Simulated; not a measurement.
# How the functional moves the response of AlN (F-43m) (PBEsol, LDA and r²SCAN)

```
CELL_PARAMETERS angstrom
0.00000 2.18868 2.18868
2.18868 0.00000 2.18868
2.18868 2.18868 0.00000
ATOMIC_POSITIONS crystal
Al 0.00000 0.00000 0.00000
N 0.25000 0.25000 0.25000
```

This cell (10.48 Å³ an atom) was relaxed by PAW under PBEsol, and each functional gets its own cell relaxed so. Quantity: harmonic phonons by finite displacements (no LO-TO term; negative means unstable), on a 2×2×2 q mesh. The structure is a database entry and needn't be the stable phase.

Runs: (1) PBEsol, all-electron LAPW, scalar-relativistic; k mesh 8×8×8, fixed occupations, basis error target 0.5 meV/atom. (2) LDA, all-electron LAPW, scalar-relativistic; k mesh 8×8×8, fixed occupations, basis error target 1 meV/atom. (3) r²SCAN, all-electron LAPW, scalar-relativistic; k mesh 10×10×10, fixed occupations, basis error target 1 meV/atom.

Under PBEsol: highest mode = 716 cm⁻¹, lowest at L = 222 cm⁻¹, lowest at X = 331 cm⁻¹, highest at Γ = 649 cm⁻¹.

Q: Which way does LDA move the volume, and by how much?

A: a = 4.342 Å, 10.23 Å³ an atom: 2.4 % smaller.

Q: What does LDA give for these quantities?

A: 

```
    quantity    PBEsol       LDA  change
highest mode  716 cm⁻¹  734 cm⁻¹    +2 %
 lowest at L  222 cm⁻¹  226 cm⁻¹    +2 %
 lowest at X  331 cm⁻¹  338 cm⁻¹    +2 %
highest at Γ  649 cm⁻¹  666 cm⁻¹    +3 %
```

Q: Which way does r²SCAN move the volume, and by how much?

A: a = 4.370 Å, 10.43 Å³ an atom: 0.5 % smaller.

Q: What does r²SCAN give for these quantities?

A: 

| quantity | PBEsol | r²SCAN | change |
| --- | --- | --- | --- |
| highest mode | 716 cm⁻¹ | 742 cm⁻¹ | +4 % |
| lowest at L | 222 cm⁻¹ | 237 cm⁻¹ | +7 % |
| lowest at X | 331 cm⁻¹ | 350 cm⁻¹ | +6 % |
| highest at Γ | 649 cm⁻¹ | 663 cm⁻¹ | +2 % |

Caveats: this zinc-blende form is metastable at ambient conditions.

Wall time of the runs, where recorded: LDA phonon run, 3.1 min on one thread of Intel Xeon 6975P-C (Granite Rapids); PBEsol phonon run, 4.4 min on 2 threads of Arm Neoverse V1; r2SCAN phonon run, 13 min on 2 threads of Arm Neoverse N1. Launch command of the longest: `dft run input.yaml --threads 2 --pin off --max-ram 5120MiB --backend cpu --events-out ev --progress --plain --runs-dir out`. Each time covers all that its run computed. The hosts were shared with other jobs. The program was a development build.
